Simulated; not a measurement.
## LuF₃

Level of theory: DFT, r²SCAN, scalar-relativistic, no spin polarisation; plane waves to 500 eV with PAW datasets, 8×8×6 k-mesh, Gaussian smearing of 0.05 eV; PAW files: the program's generated set soft_2.

```
F Lu
1.0
     3.86769    0.00000    0.00000
    -1.93384    3.34951    0.00000
     0.00000    0.00000    4.26888
F Lu
3 1
Direct
  0.33333 0.66667 0.60924
  0.66667 0.33333 0.39076
  0.00000 0.00000 0.00000
  0.00000 0.00000 0.50000
```

The chain of runs began from a structure of the Materials Project database, expanded in volume; all values here are this work's own. Such entries can be computed or ordered models and not known phases.

Cell and atoms are those of this level's equilibrium.

The cell has space group P-3m1 (read at 0.01 Å). In it the stress is -0.08, -0.08, -0.09, 0.00, 0.00, 0.00 GPa and the largest force component 0.001 eV/Å. Each change below starts from this cell, without further relaxation. Stress is in GPa, positive in compression, in the order xx, yy, zz, yz, xz, xy; energies are counted from the cell above.

Question: One atom was moved along a Cartesian axis, and these forces appeared. Which atom, and about how far?
```
atom  Fx (eV/Å)      Fy      Fz
  F1      0.000   0.154   0.007
  F2      0.000   0.119  -0.007
  F3      0.000  -0.003   0.000
 Lu4      0.000  -0.270  -0.001
```

Answer: Atom 4 (Lu) is moved by 0.05 Å along y; the energy changes by 6.7 meV per cell.

Question: A single strain component, atoms carried along, gave the stress -2.81, -5.82, -1.06, 0.62, 0.00, 0.00. Which component, and about how large?

Answer: An engineering strain of 3 % in yy; the energy changes by 32.0 meV per cell.

Question: All atoms and the cell are disturbed at random:
```
CELL_PARAMETERS angstrom
3.85398 0.00301 -0.00330
-1.92438 3.35600 -0.05190
-0.00364 -0.06824 4.24318
ATOMIC_POSITIONS crystal
F 0.34237 0.69249 0.61455
F 0.66205 0.32593 0.38741
F 0.99265 0.00490 0.99828
Lu 0.00294 0.97668 0.49976
```
Give the energy change, the stress and the forces.

Answer: 77.4 meV per cell; stress 2.03, 0.75, 1.53, -0.39, 0.49, -0.65 GPa. The gap on the mesh goes from 7.28 eV to 7.24 eV.
| atom | Fx (eV/Å) | Fy | Fz |
| --- | --- | --- | --- |
| F1 | 0.417 | -0.837 | 0.036 |
| F2 | 0.025 | 0.300 | -0.004 |
| F3 | 0.044 | 0.034 | 0.121 |
| Lu4 | -0.486 | 0.503 | -0.153 |

Kohn–Sham gaps of semilocal functionals lie under measured ones, often by a third or more. Scalar-relativistic only: spin–orbit splittings of the heavy atoms' levels are missing.

Cost: 4 timed runs behind this (r2SCAN single point; inputs of 4 atoms) needed 6.5 to 22 s of wall time each, on 2 threads of Intel Xeon 6975P-C (Granite Rapids). Launch command: `dft run input.yaml --threads 2 --pin off --max-ram 3072MiB --backend cpu --events-out ev --progress --plain --runs-dir out`. The hosts were shared, and the program was a development build.
